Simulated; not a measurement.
Input file:

```yaml
crystal:
  lattice:
    - [2.9411965007, 0.0, 0.0]
    - [0.0, 2.9411965007, 0.0]
    - [0.0, 0.0, 2.9411965007]
  atoms:
    - { symbol: V, position: [0.5, 0.5, 0.5], spin: 0.3 }
    - { symbol: Ru, position: [0.0, 0.0, 0.0] }
basis:
  ecutwfc: 420
kpoints:
  mp_grid: { grid: [14, 14, 14] }
hamiltonian:
  xc: pbesol
scf:
  occupations: { method: gaussian, width: 0.1 }
output:
  forces: true
  stress: true
  eigenvalues: true
  populations: true
  write_density: true
  write_potential: true
  elf: true
  volumetric_format: npy
magnetization:
  spin_polarized: true
```

Run as
```bash
dft run input.yaml --threads 1 --pin off --max-ram 2560MiB --backend cpu --events-out ev --progress --plain --runs-dir out
```

Theory: DFT PBEsol, scalar-relativistic, plane waves, PAW.

Part of what the program printed, abridged (final results; tables in files aren't shown):

```
SCF 2 converged in 27 iterations: F = -8702.212123 eV  dr2 = 1.46e-11
the search or the solves at the SCF's close seem to have found levels that the self-consistency loop had missed (the run counts 6). By its estimate they hold under 1e-12 electrons; where the run keeps them, the occupations were computed again with them
SCF converged after 19 iterations
Magnetization: 0.0254 μB (14.5127 up, 14.4873 down)
Absolute magnetization: 0.0276 μB (∫|ρ↑−ρ↓|, with the PAW one-centre terms)
Spin contamination: 0.0000 ħ² per cell (⟨S²⟩ above its minimum at these occupations)
Per-site moments (μB) at R_I (Å): [(0.02290036, 1.05069974), (-0.00050832, 1.05069974)]
Free energy (F): -8702.212123 eV
Harris-Foulkes:  -8702.212123 eV  (|F-HF|=2.84e-10)
Internal energy: -8702.196529 eV  (E = F + TS)
E sigma→0 (E₀):  -8702.204326 eV
Entropy (-TS):   -0.015594 eV (-7.797 meV/atom)
Fermi energy:    22.144216 eV
--- Per-component energies (eV) ---
  E_band       = -170.333729
  E_kinetic    = 854.206877
  E_local      = -2064.560998  (includes V_loc(G=0)·N_el)
  E_nonlocal   = 299.905863
  E_hartree    = 782.547093
  E_xc         = -320.791773
  E_vxc        = -405.984468  (∫ρ·V_xc dr)
  E_paw        = -4485.434864  (= ΣΔE_a)
  E_vpaw       = -418.995460  (= ΣTr[D̂ρ^β])
  E_aug_tail   = 0.000081  (compensation charges beyond the density's cutoff)
  E_ewald      = -3768.471782
  E_core_change = 0.402975  (= ΣΔE_core)
  E_smearing   = -0.015594  (= −TS)
--- Forces (eV/Å), atoms counted from 1 ---
  atom   1  V      0.00000000     0.00000000     0.00000000
  atom   2  Ru     0.00000000     0.00000000     0.00000000
--- Stress (GPa, compression-positive) ---
        8.756213       0.000000       0.000000
        0.000000       8.756213       0.000000
        0.000000       0.000000       8.756213
  P = ⅓ Tr σ = 8.7562 GPa (87.562 kbar)
--- Band table (eV; the first three rows and the last of 240) ---
  k-point 0 ↑: bands = ["-51.1630", "-42.4308", "-21.1186", "-21.1186", "-21.1186", "-16.2636", "-16.2636", "-16.2636", "13.8203", "15.9465", "15.9465", "19.8633", "19.8633", "19.8633", "22.8083", "22.8083", "24.5596", "24.5596", "24.5596"]
  k-point 1 ↑: bands = ["-51.1619", "-42.4303", "-21.1288", "-21.1162", "-21.1162", "-16.2762", "-16.2650", "-16.2650", "13.9366", "16.0032", "16.0371", "19.8476", "19.8476", "19.9056", "22.7026", "22.8468", "24.3583", "24.3583", "24.4956"]
  k-point 2 ↑: bands = ["-51.1588", "-42.4286", "-21.1573", "-21.1096", "-21.1096", "-16.3116", "-16.2688", "-16.2688", "14.2740", "16.1709", "16.2978", "19.8066", "19.8066", "20.0303", "22.3992", "22.9576", "23.8557", "23.8557", "24.3102"]
  k-point 119 ↓: bands = ["-51.1017", "-42.3518", "-21.2836", "-21.2836", "-21.2836", "-16.4554", "-16.4554", "-16.4554", "17.6243", "17.6243", "17.6243", "19.8189", "19.8189", "19.8189", "22.4714", "22.4714", "23.8637", "23.8637", "32.0810"]
--- Löwdin populations: 2 sites ---
  site symbol q [e]    m [muB]
     0      V     12.6442     0.0267
     1     Ru     16.1138    -0.0015
  spilling = 0.008347 (of n_electrons = 29.000000)
```

Self-consistency was reached.

The run took 27 s on 1 thread of Arm Neoverse V2, on a shared host, peak memory 0.4 GiB.